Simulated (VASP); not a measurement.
# Find the fault: Fe, phonons at the zone centre

Fe, P6_3/mmc (no. 194), 2 atoms in the cell. PBE, zone-centre phonons; PAW potentials Fe (PBE set).

VASP stops with «VASP internal routines have requested a change of the k-point set. Unfortunately, this is only possible if NPAR=number of nodes. Please remove the tag NPAR from the INCAR file and restart the calculation».

The input:

INCAR:
```
PREC = Accurate
ENCUT = 350
EDIFF = 1E-7
ISMEAR = 1
SIGMA = 0.2
LREAL = F
LASPH = T
ALGO = Normal
NELM = 120
LWAVE = F
LCHARG = F
GGA = PE
ISPIN = 2
MAGMOM = 3 3
LORBIT = 11
LMAXMIX = 4
IBRION = 6
NFREE = 2
POTIM = 0.015
NSW = 1
ISIF = 2
KPAR = 1
NCORE = 2
```

KPOINTS:
```
Automatic mesh
0
Gamma
  12 12 8
  0 0 0
```

POSCAR:
```
Fe
1.0
    2.4587743439      0.0000000000      0.0000000000
   -1.2293871720      2.1293610440      0.0000000000
    0.0000000000      0.0000000000      3.8851101055
Fe
2
Direct
    0.6666666667      0.3333333333      0.7500000000
    0.3333333333      0.6666666667      0.2500000000
```

Commands:
```
cat potpaw_PBE.64/Fe/POTCAR > POTCAR
mpirun -np 2 vasp_std > vasp.out
```

## Answer

Cause: band parallelism (NCORE) with displacements that lower the symmetry. The moved atoms lower the symmetry, so the set of k points changes, which VASP can't do with NCORE above 1.

Changes that mend it:
```
- KPAR = 1
- NCORE = 2
+ KPAR = 2
```

Timing: 3 timed runs behind this (1 unconverged or failed) lasted 20 s to 35 min of wall time each, on 2 MPI ranks of Intel Xeon Platinum 8488C (Sapphire Rapids). For example: PBE relaxation, 35 min. The hosts were shared with other jobs, which can slow a run.
